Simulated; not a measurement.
# AgI: response to strain, part 2 of 2

AgI is deformed so: zz strain of -3 %. What stress and forces result, by LAPW, PAW and all-electron datasets made for the crystal?

DFT PBE; a database cell (COD). «Crystal datasets» are all-electron PAW datasets made for this crystal. Earlier steps stand in the parts before.

### Step 5. All-electron PAW on datasets made for the crystal

File input.yaml:

```yaml
crystal:
  lattice:
    - [4.5800015808, 0.0, 0.0]
    - [-2.2900007904, 3.9663977183, 0.0]
    - [0.0, 0.0, 7.2847]
  atoms:
    - { symbol: Ag, position: [0.3333333333, 0.6666666667, 0.0] }
    - { symbol: Ag, position: [0.6666666667, 0.3333333333, 0.5] }
    - { symbol: I, position: [0.3333333333, 0.6666666667, 0.375] }
    - { symbol: I, position: [0.6666666667, 0.3333333333, 0.875] }
kpoints:
  mp_grid: { grid: [8, 8, 4] }
scf:
  occupations: { method: fermi_dirac, width: 0.01 }
hamiltonian:
  xc: pbe
  pseudopotentials: { kind: all_electron, datasets: crystal }
output:
  forces: true
  stress: true
  eigenvalues: true
  efg: { contact_densities: true }
```

The run is started by

```sh
dft run input.yaml --threads 1 --pin off --max-ram 4096MiB --backend cpu --events-out ev --progress --plain --runs-dir out
```

The program printed:

```text
hamiltonian.pseudopotentials.datasets: crystal makes datasets for this crystal and solves the spheres of its atoms anew in each pass: cutoff 240.0 eV, the density's 960.0 eV; for an error of 0.50 meV an atom under PBE, 2.0 meV for the cell; an energy difference from a run of another recipe may be off by several times the error for the cell, under r2SCAN by more, where some 0.1 meV an atom stays at smaller errors; Ag in spheres of 1.376 Å, 11 of its electrons in bands, 8 on its site; I in spheres of 1.355 Å, 7 of its electrons in bands, 10 on its site; only band paths and densities of states list, in semicore columns, the levels of the semicore shells that are solved separately: 4s of Ag, 4p of Ag, 4d of I
Ag, I: output.efg is read without spin–orbit coupling, which moves field gradients at and beside such atoms by some per cent and up to a factor of two; PAW files take it under magnetization.noncollinear and magnetization.spin_orbit
Engine: dft
Pseudopotentials: kind: all_electron
Pseudopotential: Ag, paw, valence charge 19, recommended cutoff 240 eV (normal), Koelling and Harmon's equation, gaussian nucleus
Pseudopotential: I, paw, valence charge 17, recommended cutoff 240 eV (normal), Koelling and Harmon's equation, gaussian nucleus
Functional definition: PBE
  parameter kappa = 0.804
  parameter beta = 0.06672455060314922
  exchange = pbe_x(kappa = kappa, mu = beta*pi^2/3)
  correlation = pbe_c(beta = beta)
Crystal: 4 atoms, lattice volume = 132.335 Å³
Basis set: ecut = 240 eV, 1105 PW (Γ), exchange–correlation on 48×48×80 points (8 copies of the dense FFT grid, shifted against one another)
Bands: 22, of which v1, the nominal top of the filled ones, is band 18 counted from 1 (17 counted from 0)
Symmetry: 12 space group operations
Space group: P63mc (ITA 186), of the structure as read, at distance tolerance 5.1e-5 Å
k-points: 30 of 256 (time reversal used)
Non-local potential: Ag, projectors of the file, l = 0: 1, l = 1: 1, l = 2: 2
Non-local potential: I, projectors of the file, l = 0: 1, l = 1: 1
PAW form: soft (Blöchl's): semilocal exchange-correlation on the pseudo side does not see the compensation charge
PAW one-centre angular grid: Ag, 590 points (default); XC on its mesh's 1875 points in the sphere
PAW one-centre angular grid: I, 110 points (default); XC on its mesh's 1853 points in the sphere
Initial density: superposition of atomic densities (neutral atoms: chi_scale 0, normalization atom)
Initial wavefunctions: pseudopotential atomic-orbital guess
Functional: x = pbe(κ = 0.804, μ = 0.2195149727645171), c = pbe(β = 0.06672455060314922)
iter 1 solved again at ethr=2.73e-3 eV; its pass at ethr=1.00e-1 eV (dr2=9.82e-1 eV) is discarded
SCF iter   1: F=—  HF=-676597.531074 eV  |F-HF|=—  |Δ(HF+E_count)|=         —  Δρ=2.06e-2  dr2=7.74e-1  ethr=2.73e-3  ⟨swp⟩=5.2  Hψ=3808  notcnv=0
preconditioner: auto → Resta (q_TF=auto, 2.196 Å⁻¹)  ε∞=6.6  [insulator: Δε(μ)=1.222 eV  Ē_g=8.183 eV  σ=0.010 eV  W_gap=1.00  n_scr=22 (ndim 8)  ℏωp=19.4 eV  f_vac=0.041  D(μ)=0.00/eV (n_scr^D=0)  ε∞_Penn≈6.6]
SCF iter   2: F=—  HF=-676597.340686 eV  |F-HF|=—  |Δ(HF+E_count)|=   1.90e-1  Δρ=7.48e-3  dr2=9.53e-2  ethr=2.15e-3  ⟨swp⟩=3.0  Hψ=1431  notcnv=0
SCF iter   3: F=—  HF=-676597.318508 eV  |F-HF|=—  |Δ(HF+E_count)|=   2.22e-2  Δρ=3.31e-3  dr2=1.58e-2  ethr=2.65e-4  ⟨swp⟩=3.4  Hψ=1768  notcnv=0  defer=8
SCF iter   4: F=—  HF=-676597.322237 eV  |F-HF|=—  |Δ(HF+E_count)|=   3.73e-3  Δρ=1.74e-3  dr2=3.93e-3  ethr=4.39e-5  ⟨swp⟩=3.7  Hψ=1937  notcnv=0  defer=10
SCF iter   5: F=—  HF=-676597.323332 eV  |F-HF|=—  |Δ(HF+E_count)|=   1.09e-3  Δρ=8.57e-4  dr2=1.14e-3  ethr=1.09e-5  ⟨swp⟩=2.7  Hψ=1536  notcnv=0  defer=6
iter 6 solved again at ethr=1.99e-7 eV; its pass at ethr=3.18e-6 eV (dr2=7.15e-5 eV) is discarded
SCF iter   6: F=—  HF=-676597.323660 eV  |F-HF|=—  |Δ(HF+E_count)|=   3.28e-4  Δρ=1.88e-4  dr2=7.15e-5  ethr=1.99e-7  ⟨swp⟩=2.8  Hψ=3020  notcnv=0  defer=2
SCF iter   7: F=—  HF=-676597.323738 eV  |F-HF|=—  |Δ(HF+E_count)|=   7.80e-5  Δρ=1.39e-4  dr2=2.94e-5  ethr=1.99e-7  ⟨swp⟩=3.1  Hψ=1347  notcnv=0  defer=2
SCF iter   8: F=—  HF=-676597.323775 eV  |F-HF|=—  |Δ(HF+E_count)|=   3.76e-5  Δρ=1.75e-5  dr2=6.97e-7  ethr=8.18e-8  ⟨swp⟩=3.1  Hψ=1602  notcnv=0  defer=1
SCF iter   9: F=—  HF=-676597.323778 eV  |F-HF|=—  |Δ(HF+E_count)|=   2.52e-6  Δρ=1.00e-5  dr2=2.15e-7  ethr=1.94e-9  ⟨swp⟩=3.1  Hψ=1706  notcnv=0  defer=1
SCF iter  10: F=-676597.323778 eV  HF=-676597.323778 eV  |F-HF|=1.08e-8  |Δ(HF+E_count)|=   3.74e-7  Δρ=1.89e-6  dr2=6.70e-9  ethr=5.96e-10  ⟨swp⟩=3.0  Hψ=1659  notcnv=0  defer=1
SCF 1 converged in 10 iterations: F = -676597.323779 eV  dr2 = 6.70e-9
  Residual-converged pass: ⟨swp⟩=3.6  Hψ=1705  notcnv=0  max |occ|·‖R‖ = 6.6e-6 eV (tolerance 6.7e-6 eV)  dr2=6.54e-9  dr2_onsite=1.77e-9  max |Δocc| = 0.0e0
SCF converged after 10 iterations
Free energy (F): -676597.323779 eV
Harris-Foulkes:  -676597.323779 eV  (|F-HF|=1.08e-8)
Internal energy: -676597.323779 eV  (E = F + TS)
E sigma→0 (E₀):  -676597.323779 eV
Past the cutoff: the bands carry plane waves up to 1.75 times it, of which those up to 1.5 times it add -0.000325 eV an atom, each by itself; the spheres take 0.000409 eV an atom off the energy for waves past 1.75 times it
By the cutoff:   a pressure is off by up to 0.007 GPa (1.2 times the spheres' own share and the shells' term, over an atom's volume, and 0.004 GPa: a bound that held against runs at twice the plane waves)
Past the cutoffs: a stress includes 0.0018 GPa for waves and charges beyond them, in addition to the slope of what the spheres take
In the spheres:  the bands' charges fall short by 5.1e-7 e at most (sound up to 1e-3), those of shells solved beside the bands by 1.9e-7 e (sound up to 5e-4)
Fermi energy:    9.359798 eV
--- Per-component energies (eV) ---
  The terms above E_closure are by the made datasets' own strengths, without shells solved beside the bands.
--- Forces (eV/Å), atoms counted from 1 ---
  atom   1  Ag     0.00000000     0.00000000    -0.18603419
  atom   2  Ag     0.00000000    -0.00000000    -0.18603419
  atom   3  I      0.00000000    -0.00000000     0.18603756
  atom   4  I      0.00000000     0.00000000     0.18603756
  max |Σ_I F_I| component: 6.73e-6 eV/Å
--- Stress (GPa, compression-positive) ---
        2.658102       0.000000       0.000000
        0.000000       2.658102       0.000000
       -0.000000       0.000000       4.545221
  P = ⅓ Tr σ = 3.2871 GPa (32.871 kbar)
  It holds what live shells' own plane waves past their cutoff add
--- PAW observables at the nuclei: V_zz in 10²¹ V/m², potentials from the cell's mean, atoms counted from 1 ---
  atom   1  Ag V_zz =    -1.114527   η = 0.0000   by run symmetry: allowed
            electrostatic potential = -7474.266670 V   contact ρ = 948382.035368 e/Å³
  atom   2  Ag V_zz =    -1.114527   η = 0.0000   by run symmetry: allowed
            electrostatic potential = -7474.266670 V   contact ρ = 948382.035368 e/Å³
  atom   3  I  V_zz =    -0.264186   η = 0.0000   by run symmetry: allowed
            electrostatic potential = -8887.929642 V   contact ρ = 1603734.100077 e/Å³
  atom   4  I  V_zz =    -0.264186   η = 0.0000   by run symmetry: allowed
            electrostatic potential = -8887.929642 V   contact ρ = 1603734.100077 e/Å³
--- Band table (eV; the first three rows and the last of 30) ---
  k-point 0: bands = ["-4.3337", "-3.9846", "4.2405", "4.2825", "4.2825", "4.2910", "4.4427", "4.4427", "5.3941", "5.3941", "5.5019", "5.5019", "5.6141", "7.8299", "7.8299", "8.6459", "8.6519", "8.6519", "10.0583", "11.1829"]
  k-point 1: bands = ["-4.2847", "-4.0380", "4.1872", "4.1928", "4.2992", "4.2992", "4.4114", "4.4114", "5.4156", "5.4156", "5.4931", "5.4931", "6.0420", "7.9432", "7.9432", "7.9677", "8.5237", "8.5237", "10.7491", "11.2618"]
  k-point 2: bands = ["-4.1635", "-4.1635", "4.1300", "4.1300", "4.3481", "4.3481", "4.3481", "4.3481", "5.4605", "5.4605", "5.4605", "5.4605", "6.9501", "6.9501", "8.2262", "8.2262", "8.2262", "8.2262", "11.3289", "11.3289"]
  k-point 29: bands = ["-3.9388", "-3.9388", "4.1566", "4.1566", "4.4718", "4.4718", "4.6718", "4.6718", "5.4184", "5.4184", "5.6563", "5.6563", "5.7859", "5.7859", "6.6910", "6.6910", "7.5338", "7.5338", "12.6417", "12.6417"]
```

Wall time 24 s (1 thread of Arm Neoverse V1, shared host); peak memory 0.65 GiB.

Result: pressure 3.29 GPa; gap on the k mesh 1.41 eV; largest force 0.186 eV/Å; Vzz Ag1 -1.11 (η = 0.00), I3 -0.26 (η = 0.00) (10²¹ V/m²).

### Step 6. Side by side

Stress (GPa, compression positive):

```
          method    xx    yy    zz    yz    xz    xy
            LAPW  2.66  2.66  4.55  0.00  0.00  0.00
             PAW  2.65  2.65  4.53  0.00  0.00  0.00
crystal datasets  2.66  2.66  4.55  0.00  0.00  0.00
```

Forces (eV/Å):

```
atom  LAPW x  LAPW y  LAPW z  PAW x  PAW y   PAW z  crystal datasets x  crystal datasets y  crystal datasets z
 Ag1   0.000   0.000  -0.186  0.000  0.000  -0.185               0.000               0.000              -0.186
 Ag2   0.000   0.000  -0.186  0.000  0.000  -0.185               0.000               0.000              -0.186
  I3   0.000   0.000   0.186  0.000  0.000   0.185               0.000               0.000               0.186
  I4   0.000   0.000   0.186  0.000  0.000   0.185               0.000               0.000               0.186
```

| method | pressure (GPa) | gap on the k mesh (eV) | largest force (eV/Å) | Vzz Ag1 (10²¹ V/m²) | Vzz I3 (10²¹ V/m²) | SCF cycles, all passes |
| --- | --- | --- | --- | --- | --- | --- |
| LAPW | 3.29 | 1.41 | 0.186 | – | – | 9 |
| PAW | 3.27 | 1.41 | 0.185 | -1.12 | -0.26 | 7 |
| crystal datasets | 3.29 | 1.41 | 0.186 | -1.11 | -0.26 | 10 |

### Step 7. Outcome

This closing draws on all 2 parts.

```
                                 quantity                                           value
                                 pressure  LAPW 3.29, PAW 3.27, crystal datasets 3.29 GPa
largest shear or deviatoric stress (LAPW)                                        1.26 GPa
```

**Reading.** The largest part of the stress beyond the pressure is 1.26 GPa in size, in the zz component; the atoms are carried along and not relaxed. No run of the undeformed cell stands beside it, so the pressure holds what the given cell had before the change. PAW: stress within 0.02 GPa of LAPW, forces within 1 meV/Å. Crystal datasets: stress within 0.01 GPa of LAPW, forces within 1 meV/Å. Spin-orbit coupling is left out, though the cell holds I; in elements this heavy it can shift bands and gaps by tenths of an eV.

The gaps are Kohn-Sham values of a semilocal functional, not quasiparticle or optical gaps. Such gaps usually fall short of the measured ones; spin-orbit coupling, left out here, narrows gaps with I, so the two errors partly cancel.
